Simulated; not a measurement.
# InAs (P6_3mc): further runs

The runs below take InAs through single point, equation of state, with PBE.

Everything below comes from runs of the program. Logs are shortened: lines on timing, memory, paths and dates and some standing lists are left out, and cuts for length are marked.

## (1) The structure

The structure is hexagonal, space group P6_3mc (No. 186). The conventional cell has a = 4.311 Å, b = 4.311 Å, c = 7.089 Å, α = 90.00°, β = 90.00°, γ = 120.00°. In (site symmetry 3m) is surrounded by 4 As at 2.64 to 2.65 Å. As (site symmetry 3m) has 4 In at 2.64 to 2.65 Å as nearest neighbours.

Measurements of this composition are mostly on another form, of space group No. 216.

## (2) Single point, PBE, 26.82 Å³/atom (volume scaled by 0.94)

Contents of input.yaml:

```yaml
crystal:
  lattice:
    - [4.2233872557, 0.0, 0.0]
    - [-2.1116936279, 3.6575606535, 0.0]
    - [0.0, 0.0, 6.9440758818]
  atoms:
    - { symbol: In, position: [0.3333333333, 0.6666666667, 0.00058814] }
    - { symbol: In, position: [0.6666666667, 0.3333333333, 0.50058814] }
    - { symbol: As, position: [0.3333333333, 0.6666666667, 0.37491186] }
    - { symbol: As, position: [0.6666666667, 0.3333333333, 0.87491186] }
hamiltonian:
  xc: pbe
  pseudopotentials: { kind: paw }
kpoints:
  mp_grid: { grid: [7, 7, 4] }
scf:
  occupations: { method: fermi_dirac, width: 0.05 }
output:
  forces: true
  stress: true
  eigenvalues: true
```

Potentials or basis: built-in PAW.

The run is started by

```console
$ dft run input.yaml --threads 2 --pin off --max-ram 5120MiB --backend cpu --events-out ev --progress --plain --runs-dir out
```

Standard output:

```text
Warning: RAYON_NUM_THREADS=2 ignored (pool sized by the plan → 2); use --threads N
Engine: dft, x86_64-unknown-linux-gnu
Pseudopotentials: kind: paw
Pseudopotential: In, paw, valence charge 13, recommended cutoff 420 eV (normal), In.paw
Pseudopotential: As, paw, valence charge 15, recommended cutoff 420 eV (normal), As.paw
Functional definition: PBE
  parameter kappa = 0.804
  parameter beta = 0.06672455060314922
  exchange = pbe_x(kappa = kappa, mu = beta*pi^2/3)
  correlation = pbe_c(beta = beta)
Crystal: 4 atoms, lattice volume = 107.267 Å³
Basis set: ecut = 420 eV, 2093 PW (Γ), exchange–correlation on 60×60×96 points (8 copies of the dense FFT grid, shifted against one another)
Bands: 34, of which v1, the nominal top of the filled ones, is band 28 counted from 1 (27 counted from 0)
Symmetry: 12 space group operations
Space group: P63mc (ITA 186), of the structure as read, at distance tolerance 4.8e-5 Å
k-points: 24 of 196 (time reversal used)
Non-local potential: In, projectors of the file, l = 0: 2, l = 1: 2, l = 2: 2, l = 3: 2
Non-local potential: As, projectors of the file, l = 0: 2, l = 1: 2, l = 2: 3, l = 3: 1
PAW form: soft (Blöchl's): semilocal exchange-correlation on the pseudo side does not see the compensation charge
PAW one-centre angular grid: In, 590 points (default); XC on 64 Gauss nodes
PAW one-centre angular grid: As, 590 points (default); XC on 64 Gauss nodes
Initial density: superposition of atomic densities (neutral atoms: chi_scale 0, normalization atom), corrected by the library's trained network
Initial wavefunctions: pseudopotential atomic-orbital guess
Functional: x = pbe(κ = 0.804, μ = 0.2195149727645171), c = pbe(β = 0.06672455060314922)
SCF iter   1: F=—  HF=-20908.710593 eV  |F-HF|=—  |Δ(HF+E_count)|=         —  Δρ=1.98e-3  dr2=8.80e-3  ethr=1.77e-3  ⟨swp⟩=6.3  Hψ=3450  notcnv=0
preconditioner: auto → Resta (q_TF=auto, 2.448 Å⁻¹)  ε∞=3.3  [insulator: Δε(μ)=0.756 eV  Ē_g=14.137 eV  σ=0.050 eV  W_gap=0.69  n_scr=22 (ndim 8)  ℏωp=21.5 eV  f_vac=0.088  D(μ)=0.15/eV (n_scr^D=0)  ε∞_Penn≈3.3]
SCF iter   2: F=—  HF=-20908.706659 eV  |F-HF|=—  |Δ(HF+E_count)|=   3.93e-3  Δρ=8.65e-4  dr2=1.51e-3  ethr=1.57e-5  ⟨swp⟩=2.0  Hψ=1385  notcnv=0
SCF iter   3: F=—  HF=-20908.706381 eV  |F-HF|=—  |Δ(HF+E_count)|=   2.78e-4  Δρ=2.57e-4  dr2=1.13e-4  ethr=2.69e-6  ⟨swp⟩=2.0  Hψ=966  notcnv=0
SCF iter   4: F=—  HF=-20908.706408 eV  |F-HF|=—  |Δ(HF+E_count)|=   2.69e-5  Δρ=1.09e-4  dr2=2.03e-5  ethr=2.01e-7  ⟨swp⟩=3.0  Hψ=1441  notcnv=0
SCF iter   5: F=—  HF=-20908.706434 eV  |F-HF|=—  |Δ(HF+E_count)|=   2.62e-5  Δρ=3.69e-5  dr2=2.31e-6  ethr=3.62e-8  ⟨swp⟩=2.0  Hψ=1459  notcnv=0
SCF iter   6: F=—  HF=-20908.706436 eV  |F-HF|=—  |Δ(HF+E_count)|=   1.93e-6  Δρ=1.40e-5  dr2=1.94e-7  ethr=4.13e-9  ⟨swp⟩=2.0  Hψ=1459  notcnv=0
SCF iter   7: F=-20908.706437 eV  HF=-20908.706437 eV  |F-HF|=1.65e-8  |Δ(HF+E_count)|=   4.21e-7  Δρ=3.11e-6  dr2=1.15e-8  ethr=1.79e-10  ⟨swp⟩=8.3  Hψ=3599  notcnv=0
SCF 1 converged in 7 iterations: F = -20908.706437 eV  dr2 = 1.15e-8
SCF converged after 7 iterations
Free energy (F): -20908.706437 eV
Harris-Foulkes:  -20908.706437 eV  (|F-HF|=1.65e-8)
Internal energy: -20908.705271 eV  (E = F + TS)
E sigma→0 (E₀):  -20908.705854 eV
Entropy (-TS):   -0.001166 eV (-0.291 meV/atom)
Fermi energy:    8.362116 eV
--- Per-component energies (eV) ---
  E_band       = -603.565906
  E_kinetic    = 696.374308
  E_local      = -6482.773561  (includes V_loc(G=0)·N_el)
  E_nonlocal   = -606.387512
  E_hartree    = 3146.541554
  E_xc         = -590.241694
  E_vxc        = -358.864713  (∫ρ·V_xc dr)
  E_paw        = -11981.744553  (= ΣΔE_a)
  E_vpaw       = -144.992859  (= ΣTr[D̂ρ^β])
  E_aug_tail   = 0.000068  (compensation charges beyond the density's cutoff)
  E_ewald      = -5090.473882
  E_smearing   = -0.001166  (= −TS)
  E_closure    = -0.000000  (closes the sum)
  Σ components = -20908.706437   (vs F -20908.706437, Δ=0.00e0)
--- Forces (eV/Å), atoms counted from 1 ---
  atom   1  In    -0.00000000     0.00000000     0.02344427
  atom   2  In     0.00000000    -0.00000000     0.02344427
  atom   3  As    -0.00000000     0.00000000    -0.02343982
  atom   4  As     0.00000000    -0.00000000    -0.02343982
  max |Σ_I F_I| component: 8.91e-6 eV/Å
--- Stress (GPa, compression-positive) ---
        6.056419       0.000000       0.000000
        0.000000       6.056419       0.000000
        0.000000       0.000000       5.986545
  P = ⅓ Tr σ = 6.0331 GPa (60.331 kbar)
--- Band table (eV; the first three rows and the last of 24) ---
  k-point 0: bands = ["-26.7398", "-26.7397", "-26.7371", "-26.7371", "-26.7371", "-26.7371", "-26.7288", "-26.7288", "-26.7284", "-26.7284", "-6.3349", "-6.1941", "-6.1890", "-6.1890", "-6.1665", "-6.1665", "-6.0685", "-6.0685", "-6.0432", "-6.0432", "-3.8097", "-2.2452", "2.3387", "7.2158", "7.2158", "8.1664", "8.3150", "8.3150", "8.3345", "9.1010", "12.0830", "12.0830", "12.3908", "13.6979"]
  k-point 1: bands = ["-26.7397", "-26.7397", "-26.7371", "-26.7371", "-26.7371", "-26.7371", "-26.7288", "-26.7288", "-26.7285", "-26.7285", "-6.3158", "-6.2165", "-6.1864", "-6.1864", "-6.1704", "-6.1704", "-6.0642", "-6.0642", "-6.0463", "-6.0463", "-3.6408", "-2.5721", "2.9773", "6.3463", "7.3494", "7.3494", "8.1176", "8.1176", "9.2631", "9.6822", "12.2647", "12.2647", "12.2913", "13.3581"]
  k-point 2: bands = ["-26.7397", "-26.7397", "-26.7371", "-26.7371", "-26.7371", "-26.7371", "-26.7286", "-26.7286", "-26.7286", "-26.7286", "-6.2677", "-6.2677", "-6.1790", "-6.1790", "-6.1790", "-6.1790", "-6.0546", "-6.0546", "-6.0546", "-6.0546", "-3.1752", "-3.1752", "4.4832", "4.4832", "7.7032", "7.7032", "7.7032", "7.7032", "9.6779", "9.6779", "12.7445", "12.7445", "12.7445", "12.7446"]
  k-point 23: bands = ["-26.7394", "-26.7394", "-26.7372", "-26.7372", "-26.7370", "-26.7370", "-26.7285", "-26.7285", "-26.7284", "-26.7284", "-6.3613", "-6.3613", "-6.1396", "-6.1396", "-6.1344", "-6.1344", "-6.0655", "-6.0655", "-6.0538", "-6.0538", "-1.8444", "-1.8444", "2.4613", "2.4613", "5.0984", "5.0984", "6.6959", "6.6959", "10.5360", "10.5360", "12.9331", "12.9331", "13.7060", "13.7060"]
```

It took 2.2 s on 2 threads of INTEL XEON PLATINUM 8581C at 2.10GHz (Emerald Rapids), shared host; peak memory 0.43 GiB.

What came out:

```yaml
Free_energy: -20908.7064 eV
Pressure: 6.0 GPa
Largest_force: 0.023 eV/Å
Band_gap_on_the_k_mesh: none (metal or under the smearing width)
```

## (3) Single point, PBE, 27.39 Å³/atom (volume scaled by 0.96)

Changes to input.yaml since step 2:

```diff
@@ -2,5 +2,5 @@
   lattice:
-    - [4.2233872557, 0.0, 0.0]
-    - [-2.1116936279, 3.6575606535, 0.0]
-    - [0.0, 0.0, 6.9440758818]
+    - [4.2531303995, 0.0, 0.0]
+    - [-2.1265651998, 3.6833189715, 0.0]
+    - [0.0, 0.0, 6.9929794359]
   atoms:
```

Potentials or basis: built-in PAW.

The run is started by

```console
$ dft run input.yaml --threads 2 --pin off --max-ram 5120MiB --backend cpu --events-out ev --progress --plain --runs-dir out
```

It took 2.2 s on 2 threads of INTEL XEON PLATINUM 8581C at 2.10GHz (Emerald Rapids), shared host; peak memory 0.43 GiB.

The run converged. Its results:

```yaml
Free_energy: -20908.7815 eV
Pressure: 4.5 GPa
Largest_force: 0.019 eV/Å
Band_gap_on_the_k_mesh: none (metal or under the smearing width)
```

## (4) Single point, PBE, 27.96 Å³/atom (volume scaled by 0.98)

Changes to input.yaml since step 3:

```diff
@@ -2,5 +2,5 @@
   lattice:
-    - [4.2531303995, 0.0, 0.0]
-    - [-2.1265651998, 3.6833189715, 0.0]
-    - [0.0, 0.0, 6.9929794359]
+    - [4.2824632602, 0.0, 0.0]
+    - [-2.1412316301, 3.7087219741, 0.0]
+    - [0.0, 0.0, 7.0412084043]
   atoms:
```

The run is started by

```console
$ dft run input.yaml --threads 2 --pin off --max-ram 5120MiB --backend cpu --events-out ev --progress --plain --runs-dir out
```

Run time: 2.2 s. Hardware: 2 threads of INTEL XEON PLATINUM 8581C at 2.10GHz (Emerald Rapids), shared host; peak memory 0.44 GiB.

Results (log left out):

```yaml
Free_energy: -20908.8362 eV
Pressure: 3.2 GPa
Largest_force: 0.014 eV/Å
Band_gap_on_the_k_mesh: none (metal or under the smearing width)
```

## (5) Single point, PBE, 28.53 Å³/atom

Changes to input.yaml since step 4:

```diff
@@ -2,5 +2,5 @@
   lattice:
-    - [4.2824632602, 0.0, 0.0]
-    - [-2.1412316301, 3.7087219741, 0.0]
-    - [0.0, 0.0, 7.0412084043]
+    - [4.3113997005, 0.0, 0.0]
+    - [-2.1556998503, 3.7337816665, 0.0]
+    - [0.0, 0.0, 7.08878558]
   atoms:
@@ -21 +21,5 @@
   eigenvalues: true
+  write_density: true
+  write_potential: true
+  elf: true
+  volumetric_format: npy
```

The run is started by

```console
$ dft run input.yaml --threads 2 --pin off --max-ram 5120MiB --backend cpu --events-out ev --progress --plain --runs-dir out
```

Wall time 3 s (2 threads of INTEL XEON PLATINUM 8581C at 2.10GHz (Emerald Rapids), shared host); peak memory 0.45 GiB.

It converged, with:

* Free energy: -20908.8726 eV
* Pressure: 2.0 GPa
* Largest force: 0.009 eV/Å
* Band gap on the k mesh: none (metal or under the smearing width)

## (6) Single point, PBE, 29.10 Å³/atom (volume scaled by 1.02)

Changes to input.yaml since step 5:

```diff
@@ -2,5 +2,5 @@
   lattice:
-    - [4.3113997005, 0.0, 0.0]
-    - [-2.1556998503, 3.7337816665, 0.0]
-    - [0.0, 0.0, 7.08878558]
+    - [4.3399528485, 0.0, 0.0]
+    - [-2.1699764243, 3.758509418, 0.0]
+    - [0.0, 0.0, 7.135732548]
   atoms:
@@ -21,5 +21 @@
   eigenvalues: true
-  write_density: true
-  write_potential: true
-  elf: true
-  volumetric_format: npy
```

Potentials or basis: built-in PAW.

The run is started by

```console
$ dft run input.yaml --threads 2 --pin off --max-ram 5120MiB --backend cpu --events-out ev --progress --plain --runs-dir out
```

Wall time 2.3 s (2 threads of INTEL XEON PLATINUM 8581C at 2.10GHz (Emerald Rapids), shared host); peak memory 0.45 GiB.

The run converged. Its results:

| Property | Result |
| --- | --- |
| Free energy | -20908.8927 eV |
| Pressure | 0.9 GPa |
| Largest force | 0.004 eV/Å |
| Band gap on the k mesh | none (metal or under the smearing width) |

## (7) Single point, PBE, 29.67 Å³/atom (volume scaled by 1.04)

Changes to input.yaml since step 6:

```diff
@@ -2,5 +2,5 @@
   lattice:
-    - [4.3399528485, 0.0, 0.0]
-    - [-2.1699764243, 3.758509418, 0.0]
-    - [0.0, 0.0, 7.135732548]
+    - [4.3681351502, 0.0, 0.0]
+    - [-2.1840675751, 3.7829160072, 0.0]
+    - [0.0, 0.0, 7.182069772]
   atoms:
@@ -21 +21,5 @@
   eigenvalues: true
+  write_density: true
+  write_potential: true
+  elf: true
+  volumetric_format: npy
```

The run is started by

```console
$ dft run input.yaml --threads 2 --pin off --max-ram 5120MiB --backend cpu --events-out ev --progress --plain --runs-dir out
```

It took 3.2 s on 2 threads of INTEL XEON PLATINUM 8581C at 2.10GHz (Emerald Rapids), shared host; peak memory 0.43 GiB.

Results (log left out):

```yaml
Free_energy: -20908.8980 eV
Pressure: -0.1 GPa
Band_gap_on_the_k_mesh: none (metal or under the smearing width)
```

## (8) Single point, PBE, 30.24 Å³/atom (volume scaled by 1.06)

Changes to input.yaml since step 7:

```diff
@@ -2,5 +2,5 @@
   lattice:
-    - [4.3681351502, 0.0, 0.0]
-    - [-2.1840675751, 3.7829160072, 0.0]
-    - [0.0, 0.0, 7.182069772]
+    - [4.3959584172, 0.0, 0.0]
+    - [-2.1979792087, 3.8070116633, 0.0]
+    - [0.0, 0.0, 7.2278166728]
   atoms:
@@ -21,5 +21 @@
   eigenvalues: true
-  write_density: true
-  write_potential: true
-  elf: true
-  volumetric_format: npy
```

The run is started by

```console
$ dft run input.yaml --threads 2 --pin off --max-ram 5120MiB --backend cpu --events-out ev --progress --plain --runs-dir out
```

It took 2.7 s on 2 threads of INTEL XEON PLATINUM 8581C at 2.10GHz (Emerald Rapids), shared host; peak memory 0.44 GiB.

It converged, with:

```yaml
Free_energy: -20908.8903 eV
Pressure: -1.0 GPa
Largest_force: 0.004 eV/Å
Band_gap_on_the_k_mesh: none (metal or under the smearing width)
```

## (9) Equation of state, PBE

Potentials or basis: built-in PAW.

No new run: the results of the series are fitted here.

Results:

```
Equilibrium volume                        : 29.61 Å³/atom
Bulk modulus at fixed shape and positions : 48 GPa
Pressure derivative of the bulk modulus   : 4.7
```

Energy against volume, from the lowest point:
```
volume (Å³/atom)  energy (meV/atom)
          26.817              47.89
          27.387              29.13
          27.958              15.45
          28.529               6.34
          29.099               1.34
          29.670               0.00
          30.240               1.94
```

Caveat: the cell was scaled at fixed shape and fractional positions, which overstates the stiffness of a crystal with free parameters, most of all of layers and chains.
